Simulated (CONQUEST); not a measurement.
The system is GaP.

```
Ga P
1.0
     3.84172    0.00000    0.00000
     0.00000    6.33293    0.00000
     0.00000    0.00000    6.65405
Ga P
4 4
Direct
  0.00000 0.00005 0.66667
  0.50000 0.00005 0.16667
  0.00000 0.50005 0.33333
  0.50000 0.50005 0.83333
  0.00000 0.37395 0.66667
  0.50000 0.37395 0.16667
  0.00000 0.87395 0.33333
  0.50000 0.87395 0.83333
```

Measurements of this composition are mostly on another form, of space group No. 216.

```yaml
Program: CONQUEST 1.3
Task: single point
Functional: PBE
Potentials_or_basis: PseudoDojo NC PBE, SZP, grid cutoff 120 Ha
k_mesh: 7 × 4 × 4
Occupations: fermi-dirac, width 0.05 eV
Spin: no spin polarisation
```

On this cell: pressure 6.8 GPa; largest force 0.037 eV/Å; band gap on the k mesh 1.46 eV.

The same run follows on a disturbed copy (atoms moved at random, drawn with an rms of 0.05 Å):

```
Ga P
1.0
     3.84172    0.00000    0.00000
     0.00000    6.33293    0.00000
     0.00000    0.00000    6.65405
Ga P
4 4
Direct
  0.01186 0.00722 0.67284
  0.51186 0.00722 0.17284
  0.49752 0.49551 0.83829
  0.99752 0.49551 0.33829
  0.49664 0.37193 0.16984
  0.99664 0.37193 0.66984
  0.49564 0.87401 0.83560
  0.99564 0.87401 0.33560
```

Q: What does the disturbed cell give?

A: The energy moves by +13.5 meV/atom; pressure 6.9 GPa; largest force 1.099 eV/Å; band gap on the k mesh 1.33 eV.

Forces in eV/Å, atoms in the order of the input:
```
Ga  -0.725 -0.759 -0.328
Ga  -0.725 -0.759 -0.328
Ga  -0.063  0.436 -0.164
Ga  -0.063  0.436 -0.164
P    0.049  0.424  0.150
P    0.049  0.424  0.150
P    0.743 -0.103  0.346
P    0.743 -0.103  0.346
```

Stress tensor (GPa, compression positive):
```
 6.92 -1.05  0.99
-1.05  7.54 -0.65
 0.99 -0.65  6.25
```

Caveats: the atomic basis is small; an odd mesh through Γ misses points on the zone boundary, where band edges often lie; the basis of atomic orbitals isn't converged, which shifts pressures, moduli and gaps; the box holds several primitive cells, so bands are folded and the points are those of the box's own zone (some runs).

Of two timed runs behind this (PBE single point), the shorter took 31 s of wall time and the longer 34 s, on one thread of AMD EPYC 9R45 (Zen 5). Launch command: `Conquest`. The hosts were shared with other jobs, which can slow a run.
